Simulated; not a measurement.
# Ni (Im-3m): a series of runs

Runs on Ni. Level: PBE. Tasks: single point.

Program: an electronic-structure code. These are calculated values, not measurements. Logs are shortened: lines on timing, memory, paths and dates and some standing lists are left out, and cuts for length are marked.

## (1) The structure

It takes space group Im-3m (No. 229, cubic). Conventional cell: a = 2.767 Å, b = 2.767 Å, c = 2.767 Å, α = 90.00°, β = 90.00°, γ = 90.00°. Around Ni (site symmetry m-3m) lie 8 Ni at 2.40 Å.

This isn't the form of Ni at room conditions, which is fcc.

## (2) Single point, PBE, collinear spin, ferromagnetic start

The input, input.yaml:

```yaml
crystal:
  lattice:
    - [-1.38371547, 1.38371547, 1.38371547]
    - [1.38371547, -1.38371547, 1.38371547]
    - [1.38371547, 1.38371547, -1.38371547]
  atoms:
    - { symbol: Ni, position: [0.0, 0.0, 0.0], spin: 1.5 }
hamiltonian:
  xc: pbe
  pseudopotentials: { kind: paw }
magnetization:
  spin_polarized: true
  initial_magnetization: 1.5
  spin_locking: { lock_magnetization: hard }
kpoints:
  mp_grid: { grid: [11, 11, 11] }
scf:
  occupations: { method: fermi_dirac, width: 0.05 }
  lower_state_search: "off"
output:
  forces: true
  stress: true
  eigenvalues: true
  write_density: true
  write_potential: true
  elf: true
  volumetric_format: npy
```

Potentials or basis: built-in PAW.

On the command line:

```
dft run input.yaml --threads 2 --pin off --max-ram 5632MiB --backend cpu --events-out ev --progress --plain --runs-dir out
```

Output:

```text
Warning: output.stress: scf.convergence.dr2_threshold = 1e-7 eV (the SCF's general default) is looser than the 1e-10 eV advised for a printed stress (1e-10 eV for each atom of the cell: 1). What an SCF threshold leaves in a stress goes as its square root, and in the free energy as the threshold itself, and one threshold admits the most on a small cell: of the crystals measured, under no hybrid functional and no lock of the moments, on runs that ended without the residual-converged pass, on stresses that held no estimate of that error, the worst erred by over 100 MPa in a component at 1e-7 eV an atom and by under 5 at 1e-10. Set scf.convergence.dr2_threshold to 1e-10 eV or tighter. The threshold is an SCF's pass mark: one that does not reach it within its budget of iterations ends unconverged, or closes short of it on a stop that the run arms, and scf.convergence.dr2_threshold's page says what that costs each kind of run
Warning: RAYON_NUM_THREADS=2 ignored (pool sized by the plan → 2); use --threads N
Engine: dft, aarch64-unknown-linux-gnu
Pseudopotentials: kind: paw
Pseudopotential: Ni, paw, valence charge 18, recommended cutoff 420 eV (normal), Ni.paw
Functional definition: PBE
  parameter kappa = 0.804
  parameter beta = 0.06672455060314922
  exchange = pbe_x(kappa = kappa, mu = beta*pi^2/3)
  correlation = pbe_c(beta = beta)
Crystal: 1 atoms, lattice volume = 10.597 Å³
Basis set: ecut = 420 eV, 201 PW (Γ), exchange–correlation on 36×36×36 points (8 copies of the dense FFT grid, shifted against one another)
Bands: 14, of which v1, the nominal top of the filled ones, is band 9 counted from 1 (8 counted from 0)
Symmetry: 48 space group operations
Space group: Im-3m (ITA 229), of the structure as read, at distance tolerance 2.2e-5 Å
Magnetic group: BNS 229.140 (UNI 1642), of the structure as read, at distance tolerance 2.2e-5 Å
k-points: 56 of 1331
Non-local potential: Ni, projectors of the file, l = 0: 3, l = 1: 2, l = 2: 3, l = 3: 1
PAW form: soft (Blöchl's): semilocal exchange-correlation on the pseudo side does not see the compensation charge
PAW one-centre angular grid: Ni, 590 points (default); XC on 64 Gauss nodes
Initial density: superposition of atomic densities (chi_scale 0.1, normalization cell)
Starting moments: Σ|m| = 1.5 μB on 1 of 1 site
Initial wavefunctions: pseudopotential atomic-orbital guess
Functional: x = pbe(κ = 0.804, μ = 0.2195149727645171), c = pbe(β = 0.06672455060314922)
iter 1 solved again at ethr=3.22e-4 eV; its pass at ethr=3.10e-3 eV (dr2=5.80e-2 eV) is discarded
SCF iter   1: F=—  HF=-5838.978322 eV  |F-HF|=—  |Δ(HF+E_count)|=         —  Δρ=2.42e-2 (↑1.05e-2 ↓2.42e-2)  dr2=5.92e-2  dr2_m=1.61e-2  M=1.500 μB ∫|m|=1.500 μB  β_m=0.30  ethr=3.22e-4  ⟨swp⟩=1.0  Hψ=10622  notcnv=0
preconditioner: auto → none  [metal: Δε(μ)=0.005 eV  Ē_g=15.296 eV  σ=0.050 eV  W_gap=0.02  n_scr=0 (ndim 8)  ℏωp=36.1 eV  f_vac=0.000  D(μ)=2.65/eV (n_scr^D=54)]
SCF iter   2: F=—  HF=-5838.971921 eV  |F-HF|=—  |Δ(HF+E_count)|=   6.40e-3  Δρ=1.42e-2 (↑1.42e-2 ↓6.06e-3)  dr2=7.10e-3  dr2_m=5.62e-3  M=1.500 μB ∫|m|=1.500 μB  β_m=0.38  ethr=3.22e-4  ⟨swp⟩=2.3  Hψ=2575  notcnv=0
SCF iter   3: F=—  HF=-5838.974441 eV  |F-HF|=—  |Δ(HF+E_count)|=   2.52e-3  Δρ=6.17e-3 (↑6.01e-3 ↓6.17e-3)  dr2=1.83e-3  dr2_m=2.85e-3  M=1.500 μB ∫|m|=1.500 μB  β_m=0.60  ethr=3.95e-5  ⟨swp⟩=2.4  Hψ=3230  notcnv=0  defer=2
SCF iter   4: F=—  HF=-5838.979008 eV  |F-HF|=—  |Δ(HF+E_count)|=   4.57e-3  Δρ=1.54e-3 (↑1.54e-3 ↓1.33e-3)  dr2=4.19e-4  dr2_m=2.35e-5  M=1.500 μB ∫|m|=1.500 μB  β_m=0.73  ethr=1.02e-5  ⟨swp⟩=2.0  Hψ=3087  notcnv=0  defer=4
SCF iter   5: F=—  HF=-5838.978987 eV  |F-HF|=—  |Δ(HF+E_count)|=   2.13e-5  Δρ=3.41e-4 (↑1.43e-4 ↓3.41e-4)  dr2=1.23e-6  dr2_m=4.21e-6  M=1.500 μB ∫|m|=1.500 μB  β_m=0.87  ethr=2.33e-6  ⟨swp⟩=1.1  Hψ=1665  notcnv=0  defer=4
SCF iter   6: F=—  HF=-5838.978992 eV  |F-HF|=—  |Δ(HF+E_count)|=   5.92e-6  Δρ=1.68e-4 (↑7.45e-5 ↓1.68e-4)  dr2=2.80e-6  dr2_m=3.19e-7  M=1.500 μB ∫|m|=1.500 μB  β_m=0.93  ethr=5.56e-10  ⟨swp⟩=10.3  Hψ=11558  notcnv=0
SCF iter   7: F=-5838.978992 eV  HF=-5838.978992 eV  |F-HF|=3.15e-9  |Δ(HF+E_count)|=   1.77e-7  Δρ=6.46e-6 (↑6.46e-6 ↓4.29e-6)  dr2=4.82e-9  dr2_m=6.28e-10  M=1.500 μB ∫|m|=1.500 μB  ethr=5.56e-10  ⟨swp⟩=6.3  Hψ=9198  notcnv=0
SCF 1 converged in 7 iterations: F = -5838.978992 eV  dr2 = 4.82e-9
SCF converged after 7 iterations
Stability checked in part: among states of this total moment the steps that led to this state did not find it unstable. No probe was made; neither looks for a lower state of another moment (fixed_total_moment; see scf.lower_state_search)
Magnetization: 1.5000 μB (9.7500 up, 8.2500 down)
Absolute magnetization: 1.5000 μB (∫|ρ↑−ρ↓|, with the PAW one-centre terms)
Spin contamination: 0.0034 ħ² per cell (⟨S²⟩ above its minimum at these occupations)
Per-site moments (μB) at R_I (Å): [(1.4007861189822397, 0.9886245176193575)]
Free energy (F): -5838.978992 eV
Harris-Foulkes:  -5838.978992 eV  (|F-HF|=3.15e-9)
Internal energy: -5838.957790 eV  (E = F + TS)
E sigma→0 (E₀):  -5838.968391 eV
Entropy (-TS):   -0.021202 eV (-21.202 meV/atom)
Fermi energy:    19.754421 (↑ 21.071538, ↓ 18.437304) eV
--- Per-component energies (eV) ---
  E_band       = -280.518192
  E_kinetic    = 280.305602
  E_local      = -3379.576553  (includes V_loc(G=0)·N_el)
  E_nonlocal   = 631.579326
  E_hartree    = 1406.886428
  E_xc         = -85.276071
  E_vxc        = -109.999907  (∫ρ·V_xc dr)
  E_paw        = -1625.268668  (= ΣΔE_a)
  E_vpaw       = -516.605405  (= ΣTr[D̂ρ^β])
  E_aug_tail   = 0.000684  (compensation charges beyond the density's cutoff)
  E_ewald      = -3067.608538
  E_smearing   = -0.021202  (= −TS)
  E_closure    = -0.000000  (closes the sum)
  Σ components = -5838.978992   (vs F -5838.978992, Δ=0.00e0)
--- Forces (eV/Å), atoms counted from 1 ---
  atom   1  Ni     0.00000000     0.00000000     0.00000000
  max |Σ_I F_I| component: 9.04e-32 eV/Å
--- Stress (GPa, compression-positive) ---
       21.846045       0.000000      -0.000000
        0.000000      21.846045       0.000000
        0.000000      -0.000000      21.846045
  P = ⅓ Tr σ = 21.8460 GPa (218.460 kbar)
--- Band table (eV; the first three rows and the last of 112) ---
  k-point 0 ↑: bands = ["-85.7822", "-45.9983", "-45.9983", "-45.9983", "9.2343", "15.5410", "15.5410", "15.5410", "16.7874", "16.7874", "44.9402", "44.9402", "44.9402", "49.7097"]
  k-point 1 ↑: bands = ["-85.7790", "-46.0175", "-46.0049", "-45.9982", "9.5810", "15.4646", "15.5354", "15.6972", "16.7155", "16.7937", "42.3668", "44.2166", "44.4631", "47.8419"]
  k-point 2 ↑: bands = ["-85.7704", "-46.0688", "-46.0227", "-45.9979", "10.5702", "15.2631", "15.4894", "16.1327", "16.6051", "16.8150", "37.7455", "42.1907", "43.6019", "44.6893"]
  k-point 55 ↓: bands = ["-84.0780", "-44.5856", "-44.5826", "-44.5826", "14.7897", "14.8057", "18.9322", "18.9322", "19.0184", "27.5087", "29.0600", "29.0600", "34.8288", "35.6389"]
```

It took 1.4 s on 2 threads of Arm Neoverse V1, shared host; peak memory 0.26 GiB.

Results:

- Free energy: -5838.9790 eV
- Pressure: 21.8 GPa
- Net moment: 1.50 μB per cell
- Absolute moment: 1.50 μB per cell
- Site moments: Ni +1.40 μB

Caveat: the total moment is fixed, so each spin has its own Fermi level; the thresholds are loose for stress.

## (3) Single point, PBE, collinear spin, ferromagnetic start

Edit input.yaml of step 2 so:

```diff
@@ -6,3 +6,3 @@
   atoms:
-    - { symbol: Ni, position: [0.0, 0.0, 0.0], spin: 1.5 }
+    - { symbol: Ni, position: [0.0, 0.0, 0.0], spin: 2.0 }
 hamiltonian:
@@ -12,3 +12,3 @@
   spin_polarized: true
-  initial_magnetization: 1.5
+  initial_magnetization: 2.0
   spin_locking: { lock_magnetization: hard }
@@ -23,5 +23 @@
   eigenvalues: true
-  write_density: true
-  write_potential: true
-  elf: true
-  volumetric_format: npy
```

Potentials or basis: built-in PAW.

On the command line:

```
dft run input.yaml --threads 2 --pin off --max-ram 5632MiB --backend cpu --events-out ev --progress --plain --runs-dir out
```

Output:

```text
Warning: output.stress: scf.convergence.dr2_threshold = 1e-7 eV (the SCF's general default) is looser than the 1e-10 eV advised for a printed stress (1e-10 eV for each atom of the cell: 1). What an SCF threshold leaves in a stress goes as its square root, and in the free energy as the threshold itself, and one threshold admits the most on a small cell: of the crystals measured, under no hybrid functional and no lock of the moments, on runs that ended without the residual-converged pass, on stresses that held no estimate of that error, the worst erred by over 100 MPa in a component at 1e-7 eV an atom and by under 5 at 1e-10. Set scf.convergence.dr2_threshold to 1e-10 eV or tighter. The threshold is an SCF's pass mark: one that does not reach it within its budget of iterations ends unconverged, or closes short of it on a stop that the run arms, and scf.convergence.dr2_threshold's page says what that costs each kind of run
Warning: RAYON_NUM_THREADS=2 ignored (pool sized by the plan → 2); use --threads N
[... 8 set-up lines as earlier in the session ...]
Crystal: 1 atoms, lattice volume = 10.597 Å³
Basis set: ecut = 420 eV, 201 PW (Γ), exchange–correlation on 36×36×36 points (8 copies of the dense FFT grid, shifted against one another)
Bands: 14, of which v1, the nominal top of the filled ones, is band 9 counted from 1 (8 counted from 0)
[... 2 set-up lines as earlier in the session ...]
Magnetic group: BNS 229.140 (UNI 1642), of the structure as read, at distance tolerance 2.2e-5 Å
k-points: 56 of 1331
[... 4 set-up lines as earlier in the session ...]
Starting moments: Σ|m| = 2 μB on 1 of 1 site
[... 2 set-up lines as earlier in the session ...]
iter 1 solved again at ethr=2.31e-3 eV; its pass at ethr=3.10e-3 eV (dr2=4.15e-1 eV) is discarded
SCF iter   1: F=—  HF=-5837.875075 eV  |F-HF|=—  |Δ(HF+E_count)|=         —  Δρ=4.12e-2 (↑4.12e-2 ↓3.98e-2)  dr2=4.19e-1  dr2_m=1.53e-2  M=2.000 μB ∫|m|=2.000 μB  β_m=0.30  ethr=2.31e-3  ⟨swp⟩=1.0  Hψ=10639  notcnv=0
preconditioner: auto → none  [metal: Δε(μ)=0.009 eV  Ē_g=14.814 eV  σ=0.050 eV  W_gap=0.04  n_scr=0 (ndim 8)  ℏωp=36.1 eV  f_vac=0.000  D(μ)=2.18/eV (n_scr^D=42)]
SCF iter   2: F=—  HF=-5837.802632 eV  |F-HF|=—  |Δ(HF+E_count)|=   7.24e-2  Δρ=1.96e-2 (↑1.28e-2 ↓1.96e-2)  dr2=1.40e-2  dr2_m=1.35e-2  M=2.000 μB ∫|m|=2.000 μB  β_m=0.31  ethr=2.31e-3  ⟨swp⟩=2.3  Hψ=2573  notcnv=0
SCF iter   3: F=—  HF=-5837.803222 eV  |F-HF|=—  |Δ(HF+E_count)|=   5.90e-4  Δρ=1.03e-2 (↑1.03e-2 ↓1.00e-2)  dr2=6.74e-3  dr2_m=6.77e-3  M=2.000 μB ∫|m|=2.000 μB  β_m=0.51  ethr=7.80e-5  ⟨swp⟩=2.6  Hψ=3610  notcnv=0  defer=26
SCF iter   4: F=—  HF=-5837.812967 eV  |F-HF|=—  |Δ(HF+E_count)|=   9.75e-3  Δρ=4.67e-3 (↑7.01e-4 ↓4.67e-3)  dr2=8.30e-4  dr2_m=6.88e-4  M=2.000 μB ∫|m|=2.000 μB  β_m=0.75  ethr=3.74e-5  ⟨swp⟩=2.3  Hψ=2769  notcnv=0  defer=26
SCF iter   5: F=—  HF=-5837.813311 eV  |F-HF|=—  |Δ(HF+E_count)|=   3.44e-4  Δρ=7.01e-4 (↑4.22e-5 ↓7.01e-4)  dr2=2.21e-5  dr2_m=1.24e-5  M=2.000 μB ∫|m|=2.000 μB  β_m=0.88  ethr=4.61e-6  ⟨swp⟩=1.8  Hψ=1923  notcnv=0  defer=26
SCF iter   6: F=—  HF=-5837.813321 eV  |F-HF|=—  |Δ(HF+E_count)|=   9.51e-6  Δρ=1.66e-4 (↑1.15e-4 ↓1.66e-4)  dr2=3.63e-6  dr2_m=2.51e-7  M=2.000 μB ∫|m|=2.000 μB  β_m=0.94  ethr=1.23e-7  ⟨swp⟩=2.5  Hψ=2432  notcnv=0  defer=26
SCF iter   7: F=—  HF=-5837.813320 eV  |F-HF|=—  |Δ(HF+E_count)|=   3.71e-7  Δρ=3.69e-5 (↑1.65e-5 ↓3.69e-5)  dr2=1.38e-7  dr2_m=1.63e-8  M=2.000 μB ∫|m|=2.000 μB  β_m=0.97  ethr=2.02e-8  ⟨swp⟩=2.4  Hψ=2057  notcnv=0  defer=26
SCF iter   8: F=-5837.813320 eV  HF=-5837.813320 eV  |F-HF|=6.37e-12  |Δ(HF+E_count)|=   4.74e-9  Δρ=1.78e-6 (↑4.38e-7 ↓1.78e-6)  dr2=1.05e-10  dr2_m=1.15e-10  M=2.000 μB ∫|m|=2.000 μB  ethr=5.56e-10  ⟨swp⟩=5.4  Hψ=6119  notcnv=0
SCF 1 converged in 8 iterations: F = -5837.813320 eV  dr2 = 1.05e-10
SCF converged after 8 iterations
Stability checked in part: among states of this total moment the steps that led to this state did not find it unstable. No probe was made; neither looks for a lower state of another moment (fixed_total_moment; see scf.lower_state_search)
Magnetization: 2.0000 μB (10.0000 up, 8.0000 down)
Absolute magnetization: 2.0000 μB (∫|ρ↑−ρ↓|, with the PAW one-centre terms)
Spin contamination: 0.0023 ħ² per cell (⟨S²⟩ above its minimum at these occupations)
Per-site moments (μB) at R_I (Å): [(1.778555648569491, 0.9886245176193575)]
Free energy (F): -5837.813320 eV
Harris-Foulkes:  -5837.813320 eV  (|F-HF|=6.37e-12)
Internal energy: -5837.795657 eV  (E = F + TS)
E sigma→0 (E₀):  -5837.804489 eV
Entropy (-TS):   -0.017663 eV (-17.663 meV/atom)
Fermi energy:    21.389287 (↑ 24.630806, ↓ 18.147767) eV
--- Per-component energies (eV) ---
  E_band       = -286.490944
  E_kinetic    = 278.582484
  E_local      = -3365.529495  (includes V_loc(G=0)·N_el)
  E_nonlocal   = 627.310271
  E_hartree    = 1395.905433
  E_xc         = -85.601064
  E_vxc        = -110.439205  (∫ρ·V_xc dr)
  E_paw        = -1620.855440  (= ΣΔE_a)
  E_vpaw       = -508.227323  (= ΣTr[D̂ρ^β])
  E_aug_tail   = 0.000693  (compensation charges beyond the density's cutoff)
  E_ewald      = -3067.608538
  E_smearing   = -0.017663  (= −TS)
  E_closure    = 0.000000  (closes the sum)
  Σ components = -5837.813320   (vs F -5837.813320, Δ=0.00e0)
--- Forces (eV/Å), atoms counted from 1 ---
  atom   1  Ni     0.00000000     0.00000000    -0.00000000
  max |Σ_I F_I| component: 7.40e-32 eV/Å
--- Stress (GPa, compression-positive) ---
       38.438791       0.000000       0.000000
        0.000000      38.438791       0.000000
        0.000000       0.000000      38.438791
  P = ⅓ Tr σ = 38.4388 GPa (384.388 kbar)
--- Band table (eV; the first three rows and the last of 112) ---
  k-point 0 ↑: bands = ["-86.4622", "-46.6558", "-46.6558", "-46.6558", "9.0469", "15.0354", "15.0354", "15.0354", "16.1358", "16.1358", "44.7786", "44.7786", "44.7786", "49.4736"]
  k-point 1 ↑: bands = ["-86.4590", "-46.6746", "-46.6623", "-46.6557", "9.3931", "14.9616", "15.0310", "15.1884", "16.0679", "16.1418", "42.1531", "44.0350", "44.2733", "47.5819"]
  k-point 2 ↑: bands = ["-86.4506", "-46.7247", "-46.6798", "-46.6554", "10.3779", "14.7668", "14.9882", "15.6147", "15.9711", "16.1620", "37.4930", "41.9941", "43.3712", "44.4380"]
  k-point 55 ↓: bands = ["-84.3719", "-44.8610", "-44.8580", "-44.8580", "14.7634", "14.7757", "18.6604", "18.6604", "18.7405", "27.6463", "29.2079", "29.2079", "34.9328", "35.7554"]
```

Run time: 1 s. Hardware: 2 threads of Arm Neoverse V1, shared host; peak memory 0.25 GiB.

Results:

```yaml
Free_energy: -5837.8133 eV
Pressure: 38.4 GPa
Net_moment: 2.00 μB per cell
Absolute_moment: 2.00 μB per cell
Site_moments: Ni +1.78 μB
```

Caveat: the pressure on the cell as given is tens of GPa; the total moment is fixed, so each spin has its own Fermi level; the thresholds are loose for stress.
